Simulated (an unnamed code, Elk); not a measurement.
Volume dependence in InSe by APW+lo

```
In Se
1.0
     2.00000    1.15470    8.31667
    -2.00000    1.15470    8.31667
     0.00000   -2.30940    8.31667
In Se
2 2
Direct
  0.00000 0.00000 0.00000
  0.11220 0.11220 0.11220
  0.61550 0.61550 0.61550
  0.83000 0.83000 0.83000
```

Atom numbers follow the list: In1, In2, Se3, Se4.

The cell is COD entry 1534648, which may be a prediction rather than a measurement; nothing was relaxed.

No spin–orbit coupling, which matters for the heavy atoms here.

All numbers below come from Elk 11.2.3 with local patches, DFT, PBE, all-electron APW+lo, Dirac cores, scalar-relativistic bands.

Numerical set-up: a Γ-centred 7×7×7 k mesh, Fermi–Dirac smearing of 0.0272 eV, R·Kmax = 8 on the mean sphere radius, lmax = 10, no spin polarisation; the unnamed code's LAPW agrees with Elk's plain run of this crystal within 0.15 eV in the gap (where the two part, Elk's levels and gaps are left out).

Sphere radii are held at In 2.39, Se 2.20 bohr in all runs.

| run | gap on the k mesh (eV) | sphere charge In1 (e) | sphere charge In2 (e) | sphere charge Se3 (e) |
| --- | --- | --- | --- | --- |
| V/V(cell) = 0.94 | 0.88 | 46.946 | 46.947 | 31.937 |
| V/V(cell) = 0.96 | 0.83 | 46.929 | 46.930 | 31.923 |
| V/V(cell) = 0.98 | 0.78 | 46.913 | 46.914 | 31.911 |
| V/V(cell) = 0.99 | 0.76 | 46.905 | 46.906 | 31.905 |
| V/V(cell) = 1 | 0.73 | 46.898 | 46.899 | 31.899 |
| V/V(cell) = 1.01 | 0.71 | 46.891 | 46.892 | 31.893 |
| V/V(cell) = 1.02 | 0.68 | 46.884 | 46.885 | 31.887 |
| V/V(cell) = 1.06 | 0.60 | 46.860 | 46.860 | 31.867 |

Wall time of the runs with 4 atoms in the input: unnamed code, 2.8 min. They ran on one thread of various Arm Neoverse and Intel Xeon processors. Each time covers all that its run computed. The hosts were shared, and the unnamed code was a development build.
